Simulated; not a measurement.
## Al2O3 with Mn replacing Al: which input changes reach the field gradients?

Cell: a supercell of Al2O3 (corundum type, R-3c) built from a measured structure from the Crystallography Open Database (COD), with the ions relaxed around the defect (PBE).

```yaml
crystal:
  lattice:
    - [-4.76050, -2.74848, 4.33187]
    - [4.76050, -2.74848, 4.33187]
    - [0.00000, 5.49695, 4.33187]
  atoms:
    - { symbol: Mn, position: [0.34779, 0.34818, 0.34833] }
    - { symbol: Al, position: [0.85178, 0.85155, 0.35478] }
    - { symbol: Al, position: [0.85118, 0.35464, 0.85227] }
    - { symbol: Al, position: [0.35427, 0.85211, 0.85166] }
    - { symbol: Al, position: [0.14316, 0.14348, 0.14362] }
    - { symbol: Al, position: [0.65225, 0.64826, 0.14719] }
    - { symbol: Al, position: [0.64791, 0.14710, 0.65271] }
    - { symbol: Al, position: [0.14671, 0.65261, 0.64843] }
    - { symbol: Al, position: [0.64782, 0.64816, 0.64832] }
    - { symbol: Al, position: [0.14493, 0.14674, 0.65250] }
    - { symbol: Al, position: [0.14640, 0.65235, 0.14541] }
    - { symbol: Al, position: [0.65194, 0.14534, 0.14689] }
    - { symbol: Al, position: [0.85133, 0.85172, 0.85185] }
    - { symbol: Al, position: [0.35308, 0.35394, 0.85236] }
    - { symbol: Al, position: [0.35360, 0.85219, 0.35359] }
    - { symbol: Al, position: [0.85189, 0.35342, 0.35407] }
    - { symbol: O, position: [0.59614, 0.40335, 0.75067] }
    - { symbol: O, position: [0.09679, 0.90345, 0.75153] }
    - { symbol: O, position: [0.09796, 0.40447, 0.24736] }
    - { symbol: O, position: [0.59623, 0.90294, 0.25106] }
    - { symbol: O, position: [0.75018, 0.59652, 0.40348] }
    - { symbol: O, position: [0.24687, 0.09831, 0.40456] }
    - { symbol: O, position: [0.25057, 0.59658, 0.90303] }
    - { symbol: O, position: [0.75100, 0.09717, 0.90359] }
    - { symbol: O, position: [0.40298, 0.75054, 0.59667] }
    - { symbol: O, position: [0.90256, 0.25091, 0.59671] }
    - { symbol: O, position: [0.90309, 0.75138, 0.09729] }
    - { symbol: O, position: [0.40404, 0.24725, 0.09845] }
    - { symbol: O, position: [0.40422, 0.59412, 0.24920] }
    - { symbol: O, position: [0.90195, 0.09748, 0.25223] }
    - { symbol: O, position: [0.90361, 0.59755, 0.74981] }
    - { symbol: O, position: [0.40192, 0.09884, 0.75191] }
    - { symbol: O, position: [0.24866, 0.40458, 0.59423] }
    - { symbol: O, position: [0.74930, 0.90398, 0.59770] }
    - { symbol: O, position: [0.75142, 0.40228, 0.09897] }
    - { symbol: O, position: [0.25178, 0.90227, 0.09760] }
    - { symbol: O, position: [0.59374, 0.24904, 0.40473] }
    - { symbol: O, position: [0.09850, 0.75179, 0.40243] }
    - { symbol: O, position: [0.09711, 0.25216, 0.90243] }
    - { symbol: O, position: [0.59717, 0.74967, 0.90410] }
```

Atom numbers follow the list; atoms alike are taken as one site, whose name carries the number of the first.

Reference run. Level of theory: DFT, PBE, plane waves and PAW, scalar-relativistic, collinear spin, 420 eV cutoff, Γ-centred 3×3×3 k-points, Fermi–Dirac smearing 0.01 eV, cell charge +1. Start moments as typed (μB): 3 on each Mn, none on the rest.

It gives V_zz (10²¹ V/m²) Mn 0.17 (η 0.03), O29 5.86 (η 0.74), Al5 1.22 (η 0.00), among others. Each of these runs changes the input as listed (caps on SCF iterations aside):

A. scf.convergence.dr2_threshold: not typed → 1e-09; crystal.symmetry: not typed → {detect: false}
B. basis.ecutrho_ratio: not typed → 8; basis.ecutwfc: not typed → 25.7 Ry; accuracy: not typed → low

(1) Which of these changes matter for the gradients?

Results:

(1) 

| run | Mn V_zz (η) | O29 V_zz (η) | Al5 V_zz (η) | largest change of a gradient tensor, all atoms | note |
| --- | --- | --- | --- | --- | --- |
| A | 0.17 (0.03) | 5.86 (0.74) | 1.22 (0.00) | 0.00 | converged |
| B | 0.18 (0.03) | 5.80 (0.73) | 1.22 (0.00) | 0.06 | converged; cutoff below the recommended one |

Run B moves them most, on O29 (V_zz from 5.86 to 5.80); against its own size the tensor moves most on O18 among sites above 0.3 (by 0.06, V_zz from -3.71 to -3.65).

Run B changes basis.ecutrho_ratio, basis.ecutwfc, accuracy together, so the table can't tell their shares apart.

On the reference run: The defect repeats with the cell of 40 atoms, so it feels its images: sites between two images don't show the values beside a lone defect, and zeros or small values of η there can come from the images' arrangement. Al and O carry a gradient in the pure host already, so the values there aren't the defect's effect alone. The centre was started off its lattice site, so that it could distort. A uniform background compensates the cell's charge. The cell keeps the host's lattice, where the PBE pressure is 11 GPa (in a charged cell this depends on the convention for the mean potential).

Timing: 3 timed runs behind this (inputs of 40 atoms) took 79 s to 3.2 min of wall time each, on 4 threads of Arm Neoverse V2. Launch command: `dft run input.yaml --threads 4 --pin off --max-ram 8192MiB --backend cpu --events-out ev --progress --plain --runs-dir out`. The machines were shared, so the times are rough. The program was a development build.
